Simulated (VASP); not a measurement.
# SiO2 (Cristobalite) (P4_12_12) in VASP: further runs

The runs below take SiO2 (Cristobalite) through single point, with LDA.

Everything below comes from runs of VASP 6.6.1. Logs are shortened: lines on timing, memory, paths and dates and some standing lists are left out, and cuts for length are marked.

## 1. The undisturbed crystal

Symmetry: P4_12_12, No. 92, tetragonal system. The conventional cell has a = 4.982 Å, b = 4.982 Å, c = 6.963 Å, α = 90.00°, β = 90.00°, γ = 90.00°. Around Si (site symmetry 2) lie 4 O at 1.60 to 1.61 Å. O (site symmetry 1) is surrounded by 2 Si at 1.60 to 1.61 Å.

## 2. Single point, LDA

INCAR

```
  PREC = Low
  ENCUT = 460
  EDIFF = 1E-7
  ISMEAR = 0
  SIGMA = 0.05
  LREAL = F
  LASPH = T
  NELM = 100
  ALGO = Normal
  ISIF = 2
  LWAVE = F
  LCHARG = F
  GGA = CA
  ADDGRID = F
```

KPOINTS

```
regular mesh
0
Gamma
  4 4 3
```

POSCAR

```
SiO2
1.0
    4.9820000000      0.0000000000      0.0000000000
    0.0000000000      4.9820000000      0.0000000000
    0.0000000000      0.0000000000      6.9630000000
Si O
4 8
Direct
    0.8162370000      0.1987920000      0.7572000000
    0.7005220000      0.7109030000      0.5028880000
    0.2071490000      0.8124350000      0.2540460000
    0.2793880000      0.3013810000      0.0012930000
    0.1062280000      0.2356920000      0.8285720000
    0.2457680000      0.6138920000      0.0467340000
    0.9023310000      0.7890350000      0.3380620000
    0.7338070000      0.3990410000      0.5768160000
    0.6104800000      0.2399460000      0.9270160000
    0.7397700000      0.8992420000      0.6859670000
    0.3953390000      0.7429820000      0.4416650000
    0.2330260000      0.0997750000      0.1726810000
```

Potentials or basis: VASP PAW LDA potentials, release 64 (Si, O).

On the command line:

```bash
$ cat potpaw_LDA.64/Si/POTCAR potpaw_LDA.64/O/POTCAR > POTCAR
$ mpirun -np 1 vasp_std > vasp.out
```

OUTCAR:

```text
PREC = Low
   ENCUT = 460
   EDIFF = 1E-7
   ISMEAR = 0
   LREAL = F
   LASPH = T
   NELM = 100
   ISIF = 2
   GGA = CA

 Found     26 irreducible k-points:

 Following reciprocal coordinates:
            Coordinates               Weight
  0.000000  0.000000  0.000000      1.000000
  0.250000  0.000000  0.000000      2.000000
  0.000000  0.250000  0.000000      2.000000
  0.500000  0.000000  0.000000      1.000000
  0.000000  0.500000  0.000000      1.000000
  0.250000  0.250000  0.000000      2.000000
   k-points           NKPTS =     26   k-points in BZ     NKDIM =     26   number of bands    NBANDS=     39
   number of dos      NEDOS =    301   number of ions     NIONS =     12
   total plane-waves  NPLWV =  31360
   dimension x,y,z NGX =    28 NGY =   28 NGZ =   40
   dimension x,y,z NGXF=    30 NGYF=   30 NGZF=   42
   ions per type =               4   8
   NGX,Y,Z   is equivalent  to a cutoff of   9.34,  9.34,  9.55 a.u.
   NGXF,Y,Z  is equivalent  to a cutoff of  10.01, 10.01, 10.03 a.u.
 SYSTEM =  unknown system
   PREC   = low       normal or accurate (medium, high low for compatibility)
   ISTART =      0    job   : 0-new  1-cont  2-samecut
   ICHARG =      2    charge: 1-file 2-atom 10-const
   ISPIN  =      1    spin polarized calculation?
   LNONCOLLINEAR =      F non collinear calculations
   LSORBIT =      F    spin-orbit coupling
   LASPH  =      T    aspherical Exc in radial PAW
   ENCUT  =  460.0 eV  33.81 Ry    5.81 a.u.   8.71  8.71 12.18*2*pi/ulx,y,z
   NELM   =    100;   NELMIN=  2; NELMDL= -5     # of ELM steps
   EDIFF  = 0.1E-06   stopping-criterion for ELM
   LREAL  =      F    real-space projection
   EDIFFG = 0.1E-05   stopping-criterion for IOM
   NSW    =      0    number of steps for IOM
   IBRION =     -1    ionic relax: 0-MD 1-quasi-New 2-CG
   NFREE  =      0    steps in history (QN), initial steepest desc. (CG)
   ISIF   =      2    stress and relaxation
   ISYM   =      2    0-nonsym 1-usesym 2-fastsym
   POTIM  = 0.5000    time-step for ionic-motion
   TEBEG  =    0.0;   TEEND  =   0.0 temperature during run
   PSTRESS=    0.0 pullay stress
   NELECT =      64.0000    total number of electrons
   NUPDOWN=      -1.0000    fix difference up-down
   EMIN   =  10.00;   EMAX   =-10.00  energy-range for DOS
   EFERMI =   0.00;   METHOD = LEGACY
   ISMEAR =     0;   SIGMA  =   0.05  broadening in eV -4-tet -1-fermi 0-gaus
   EFERMI_NEDOS =   21; number of points for ismear=-14 and -15
   IALGO  =     38    algorithm
   IMIX   =      4    mixing-type and parameters
     AMIX     =   0.40;   BMIX     =  1.00
     AMIX_MAG =   1.60;   BMIX_MAG =  1.00
  volume/ion in A,a.u.               =      14.40        97.19
  Fermi-wavevector in a.u.,A,eV,Ry     =   1.175620  2.221599 18.804365  1.382082
  Thomas-Fermi vector in A             =   2.311997
   LORBIT       =      0    0 simple, 1 ext, 2 COOP (PROOUT), +10 PAW based schemes
   GGA     = CA    functional components
   LHFCALC =     F    Hartree Fock is set to
   AEXX    =    0.0000 exact exchange contribution
   IVDW    =     0    specifies the selected vdW correction
   LEPSILON=     F    determine dielectric tensor
   LRPA    =     F    only Hartree local field effects (RPA)
 non-spin polarized calculation
 Gauss-broadening in eV      SIGMA  =   0.05
  energy-cutoff  :      460.00
  volume of cell :      172.82
 maximum number of plane-waves:      3916
   NGX = 17   NGY = 17   NGZ = 25

 number of electron      64.0002795 magnetization

 Free energy of the ion-electron system (eV)
  ---------------------------------------------------
  ext. energy  EPLUGINS =         0.00000000
  ---------------------------------------------------
  free energy    TOTEN  =      -102.40325235 eV

  energy without entropy =     -102.40325235  energy(sigma->0) =     -102.40325235

 E-fermi :   0.3698     XC(G=0):  -8.9664

 val. band max:        0.1106560070   @ k =   0.0000   0.0000   0.0000
 cond. band min:       5.1176107452   @ k =   0.0000   0.0000   0.0000
 fundamental gap:      5.0069547382
 Fermi energy:         0.3697509760

 k-point     1 :       0.0000    0.0000    0.0000
  band No.  band energies     occupation
      1     -19.6787      2.00000
      2     -18.8960      2.00000
      3     -18.5637      2.00000
      4     -17.5119      2.00000
      5     -17.4233      2.00000
      6     -17.2518      2.00000
[... 31 lines left out ...]
     38       9.2041      0.00000
     39       9.7217      0.00000

 k-point     2 :       0.2500    0.0000    0.0000
  band No.  band energies     occupation
      1     -19.5908      2.00000
      2     -18.8413      2.00000
      3     -18.5674      2.00000
      4     -17.7077      2.00000
      5     -17.4352      2.00000
      6     -17.2439      2.00000
[... 31 lines left out ...]
     38       9.2281      0.00000
     39       9.4444      0.00000

 k-point     3 :       0.0000    0.2500    0.0000
  band No.  band energies     occupation
      1     -19.5870      2.00000
      2     -18.9674      2.00000
      3     -18.4811      2.00000
      4     -17.5115      2.00000
      5     -17.4192      2.00000
      6     -17.3182      2.00000
[... 31 lines left out ...]
     38       9.0867      0.00000
     39       9.4255      0.00000

 k-point     4 :       0.5000    0.0000    0.0000
  band No.  band energies     occupation
      1     -19.4796      2.00000
      2     -18.8523      2.00000
      3     -18.4841      2.00000
      4     -17.9082      2.00000
      5     -17.4974      2.00000
      6     -17.2307      2.00000
[... 31 lines left out ...]
     38       9.3630      0.00000
     39       9.5090      0.00000

 k-point     5 :       0.0000    0.5000    0.0000
  band No.  band energies     occupation
      1     -19.4572      2.00000
      2     -19.0763      2.00000
      3     -18.3877      2.00000
      4     -17.5206      2.00000
      5     -17.4116      2.00000
      6     -17.3630      2.00000
[... 31 lines left out ...]
     38       9.1719      0.00000
     39       9.2839      0.00000

 k-point     6 :       0.2500    0.2500    0.0000
  band No.  band energies     occupation
      1     -19.5032      2.00000
      2     -18.8620      2.00000
      3     -18.5371      2.00000
      4     -17.6829      2.00000
      5     -17.4776      2.00000
      6     -17.3080      2.00000
[... 31 lines left out ...]
     38       9.1500      0.00000
     39       9.5809      0.00000

 [... further k-points ...]
[... 5 lines left out ...]
  --------------------------------------------------------------------------------------
  -------------------------------------------------------------------------------------
  Total        1.8675877      0.5474813      1.2527284      3.4889343     -0.1545986      4.2001683
  in kB       17.3136144      5.0754675     11.6135144     32.3444324     -1.4332183     38.9379818
  external PRESSURE =      11.3341988 kB  Pullay stress =       0.0000000 kB

 VOLUME and BASIS-vectors are now :
 -----------------------------------------------------------------------------
  energy-cutoff  :      460.00
  volume of cell :      172.82
      direct lattice vectors                 reciprocal lattice vectors
     4.982000000  0.000000000  0.000000000     0.200722601  0.000000000  0.000000000
     0.000000000  4.982000000  0.000000000     0.000000000  0.200722601  0.000000000
     0.000000000  0.000000000  6.963000000     0.000000000  0.000000000  0.143616257

 POSITION                                       TOTAL-FORCE (eV/Angst)
 -----------------------------------------------------------------------------------
      4.06649      0.99038      5.27238        -4.107590      0.007366     -2.362949
      3.49000      3.54172      3.50161         0.473907     -1.672814      2.116000
      1.03202      4.04755      1.76892        -0.629198     -3.381049     -0.186292
      1.39191      1.50148      0.00900         5.930058      0.680684      0.414665
      0.52923      1.17422      5.76935         0.050252     -0.725835     -2.357802
      1.22442      3.05841      0.32541        -0.231879      1.512293      3.309449
      4.49541      3.93097      2.35393         1.159829     -0.090591     -1.507251
      3.65583      1.98802      4.01637         0.747283      0.288151      0.061085
      3.04141      1.19541      6.45481        -3.037156      1.198540      2.301760
      3.68553      4.48002      4.77639         0.967405      0.233289      0.110209
      1.96958      3.70154      3.07531        -1.571661      0.287796     -2.304823
      1.16094      0.49708      1.20238         0.248749      1.662169      0.405949
 -----------------------------------------------------------------------------------
    total drift:                               -0.087184     -0.031258     -0.013872

  FREE ENERGIE OF THE ION-ELECTRON SYSTEM (eV)
  ---------------------------------------------------
  free  energy   TOTEN  =      -102.4032523547 eV

  energy  without entropy=     -102.4032523547  energy(sigma->0) =     -102.40325235
```

It took 86 s on 1 thread of Intel Xeon Platinum 8488C (Sapphire Rapids), shared host; peak memory 0.19 GiB.

The run converged, but some of its settings lie outside the range that counts as converged, so its numbers aren't taken as properties of the crystal.

What came out:

| Quantity | Value |
| --- | --- |
| Free energy | -102.4033 eV |
| Pressure | 1.1 GPa |
| Largest force | 5.983 eV/Å |
| Band gap on the k mesh | 5.01 eV, direct |

Caveat: the cutoff is under 1.25 times the usual one of these potentials, so pressure, stress and relaxed cells hold a basis-set (Pulay) error; the cell was measured hot, at 340 K.

## 3. Single point, LDA

INCAR: that of step 2 with these lines changed.

```diff
@@ -1,2 +1,2 @@
-  PREC = Low
+  PREC = Accurate
   ENCUT = 460
@@ -5,3 +5,3 @@
   SIGMA = 0.05
-  LREAL = F
+  LREAL = Auto
   LASPH = T
```

KPOINTS is that of step 2.

POSCAR is that of step 2.

Potentials or basis: VASP PAW LDA potentials, release 64 (Si, O).

On the command line:

```bash
$ cat potpaw_LDA.64/Si/POTCAR potpaw_LDA.64/O/POTCAR > POTCAR
$ mpirun -np 1 vasp_std > vasp.out
```

OUTCAR:

```text
PREC = Accurate
   ENCUT = 460
   EDIFF = 1E-7
   ISMEAR = 0
   LREAL = Auto
   LASPH = T
   NELM = 100
   ISIF = 2
   GGA = CA

 Found     26 irreducible k-points:

 Following reciprocal coordinates:
            Coordinates               Weight
  0.000000  0.000000  0.000000      1.000000
  0.250000  0.000000  0.000000      2.000000
  0.000000  0.250000  0.000000      2.000000
  0.500000  0.000000  0.000000      1.000000
  0.000000  0.500000  0.000000      1.000000
  0.250000  0.250000  0.000000      2.000000
   k-points           NKPTS =     26   k-points in BZ     NKDIM =     26   number of bands    NBANDS=     39
   number of dos      NEDOS =    301   number of ions     NIONS =     12
   total plane-waves  NPLWV =  64800
   dimension x,y,z NGX =    36 NGY =   36 NGZ =   50
   dimension x,y,z NGXF=    72 NGYF=   72 NGZF=  100
   ions per type =               4   8
   NGX,Y,Z   is equivalent  to a cutoff of  12.01, 12.01, 11.94 a.u.
   NGXF,Y,Z  is equivalent  to a cutoff of  24.03, 24.03, 23.88 a.u.
 SYSTEM =  unknown system
   PREC   = accura    normal or accurate (medium, high low for compatibility)
   ISTART =      0    job   : 0-new  1-cont  2-samecut
   ICHARG =      2    charge: 1-file 2-atom 10-const
   ISPIN  =      1    spin polarized calculation?
   LNONCOLLINEAR =      F non collinear calculations
   LSORBIT =      F    spin-orbit coupling
   LASPH  =      T    aspherical Exc in radial PAW
   ENCUT  =  460.0 eV  33.81 Ry    5.81 a.u.   8.71  8.71 12.18*2*pi/ulx,y,z
   NELM   =    100;   NELMIN=  2; NELMDL= -5     # of ELM steps
   EDIFF  = 0.1E-06   stopping-criterion for ELM
   LREAL  =      T    real-space projection
   EDIFFG = 0.1E-05   stopping-criterion for IOM
   NSW    =      0    number of steps for IOM
   IBRION =     -1    ionic relax: 0-MD 1-quasi-New 2-CG
   NFREE  =      0    steps in history (QN), initial steepest desc. (CG)
   ISIF   =      2    stress and relaxation
   ISYM   =      2    0-nonsym 1-usesym 2-fastsym
   POTIM  = 0.5000    time-step for ionic-motion
   TEBEG  =    0.0;   TEEND  =   0.0 temperature during run
   PSTRESS=    0.0 pullay stress
   NELECT =      64.0000    total number of electrons
[... 16 lines left out ...]
   IVDW    =     0    specifies the selected vdW correction
   LEPSILON=     F    determine dielectric tensor
   LRPA    =     F    only Hartree local field effects (RPA)
 non-spin polarized calculation
 Gauss-broadening in eV      SIGMA  =   0.05
  energy-cutoff  :      460.00
  volume of cell :      172.82
 maximum number of plane-waves:      3916
 NGX is ok and might be reduce to    36
   NGX = 17   NGY = 17   NGZ = 25

 number of electron      64.0000002 magnetization

 Free energy of the ion-electron system (eV)
  ---------------------------------------------------
  ext. energy  EPLUGINS =         0.00000000
  ---------------------------------------------------
  free energy    TOTEN  =      -102.38781556 eV

  energy without entropy =     -102.38781556  energy(sigma->0) =     -102.38781556

 E-fermi :   0.3695     XC(G=0):  -8.9664

 val. band max:        0.1106757314   @ k =   0.0000   0.0000   0.0000
 cond. band min:       5.1175741026   @ k =   0.0000   0.0000   0.0000
 fundamental gap:      5.0068983712
 Fermi energy:         0.3694862388

 k-point     1 :       0.0000    0.0000    0.0000
  band No.  band energies     occupation
      1     -19.6798      2.00000
      2     -18.8968      2.00000
      3     -18.5648      2.00000
      4     -17.5128      2.00000
      5     -17.4235      2.00000
      6     -17.2521      2.00000
[... 241 lines left out ...]
     38       9.1500      0.00000
     39       9.5810      0.00000

 [... further k-points ...]
[... 5 lines left out ...]
  --------------------------------------------------------------------------------------
  -------------------------------------------------------------------------------------
  Total        1.8420010      0.5208841      1.2206988      3.4938868     -0.1533471      4.2048241
  in kB       17.0764113      4.8288962     11.3165817     32.3903448     -1.4216156     38.9811430
  external PRESSURE =      11.0739631 kB  Pullay stress =       0.0000000 kB

 VOLUME and BASIS-vectors are now :
 -----------------------------------------------------------------------------
  energy-cutoff  :      460.00
  volume of cell :      172.82
      direct lattice vectors                 reciprocal lattice vectors
     4.982000000  0.000000000  0.000000000     0.200722601  0.000000000  0.000000000
     0.000000000  4.982000000  0.000000000     0.000000000  0.200722601  0.000000000
     0.000000000  0.000000000  6.963000000     0.000000000  0.000000000  0.143616257

 POSITION                                       TOTAL-FORCE (eV/Angst)
 -----------------------------------------------------------------------------------
      4.06649      0.99038      5.27238        -4.121956      0.002632     -2.363880
      3.49000      3.54172      3.50161         0.465478     -1.674075      2.109197
      1.03202      4.04755      1.76892        -0.638553     -3.386657     -0.184951
      1.39191      1.50148      0.00900         5.926852      0.674085      0.414665
      0.52923      1.17422      5.76935         0.067732     -0.718904     -2.385119
      1.22442      3.05841      0.32541        -0.225750      1.528216      3.309176
      4.49541      3.93097      2.35393         1.163865     -0.117747     -1.483919
      3.65583      1.98802      4.01637         0.743858      0.285661      0.084361
      3.04141      1.19541      6.45481        -3.014811      1.217458      2.288145
      3.68553      4.48002      4.77639         0.981663      0.232607      0.086045
      1.96958      3.70154      3.07531        -1.590046      0.303818     -2.309655
      1.16094      0.49708      1.20238         0.241667      1.652906      0.435936
 -----------------------------------------------------------------------------------
    total drift:                               -0.014243     -0.012526     -0.003311

  FREE ENERGIE OF THE ION-ELECTRON SYSTEM (eV)
  ---------------------------------------------------
  free  energy   TOTEN  =      -102.3878155623 eV

  energy  without entropy=     -102.3878155623  energy(sigma->0) =     -102.38781556
```

OSZICAR:

```text
N       E                     dE             d eps       ncg     rms          rms(c)
DAV:   1     0.404689478873E+03    0.40469E+03   -0.31297E+04  2036   0.136E+03
DAV:   2    -0.847201839330E+02   -0.48941E+03   -0.47920E+03  2637   0.331E+02
DAV:   3    -0.115925658015E+03   -0.31205E+02   -0.31105E+02  2392   0.943E+01
DAV:   4    -0.116391924515E+03   -0.46627E+00   -0.46548E+00  2456   0.123E+01
DAV:   5    -0.116401553354E+03   -0.96288E-02   -0.96253E-02  2357   0.170E+00    0.306E+01
DAV:   6    -0.102796521569E+03    0.13605E+02   -0.59769E+01  2378   0.370E+01    0.151E+01
DAV:   7    -0.102535786705E+03    0.26073E+00   -0.17080E+00  2544   0.652E+00    0.537E+00
DAV:   8    -0.102408496381E+03    0.12729E+00   -0.11139E-01  2392   0.226E+00    0.210E+00
DAV:   9    -0.102386974420E+03    0.21522E-01   -0.37866E-02  2392   0.133E+00    0.357E-01
DAV:  10    -0.102387396025E+03   -0.42161E-03   -0.33485E-03  2393   0.397E-01    0.216E-01
DAV:  11    -0.102387761459E+03   -0.36543E-03   -0.12161E-03  2392   0.227E-01    0.845E-02
DAV:  12    -0.102387786863E+03   -0.25404E-04   -0.17445E-04  2721   0.111E-01    0.327E-02
DAV:  13    -0.102387813480E+03   -0.26617E-04   -0.69819E-05  2392   0.523E-02    0.112E-02
DAV:  14    -0.102387814768E+03   -0.12883E-05   -0.66182E-06  2416   0.212E-02    0.665E-03
DAV:  15    -0.102387815624E+03   -0.85533E-06   -0.38881E-06  2424   0.132E-02    0.399E-03
DAV:  16    -0.102387815562E+03    0.61253E-07   -0.82988E-07  2392   0.731E-03
   1 F= -.10238782E+03 E0= -.10238782E+03  d E =-.135848E-14
```

It took 2.7 min on 1 thread of Intel Xeon Platinum 8488C (Sapphire Rapids), shared host; peak memory 0.23 GiB.

These settings aren't checked as converged: the numbers below hold their error.

Results:

```
Free energy            : -102.3878 eV
Pressure               : 1.1 GPa
Largest force          : 5.979 eV/Å
Band gap on the k mesh : 5.01 eV, direct
```

Caveat: the cutoff is under 1.25 times the usual one of these potentials, so pressure, stress and relaxed cells hold a basis-set (Pulay) error; the cell was measured hot, at 340 K.

## 4. For comparison

An earlier run on the cell as given: functional PBE; potentials or basis VASP PAW PBE potentials, release 64 (Si, O); cutoff 520 eV; k mesh 6 × 6 × 4; occupations fermi-dirac, width 0.05 eV; no spin polarisation.

* Pressure: 6.4 GPa
* Largest force: 0.405 eV/Å
* Band gap on the k mesh: 5.76 eV, direct
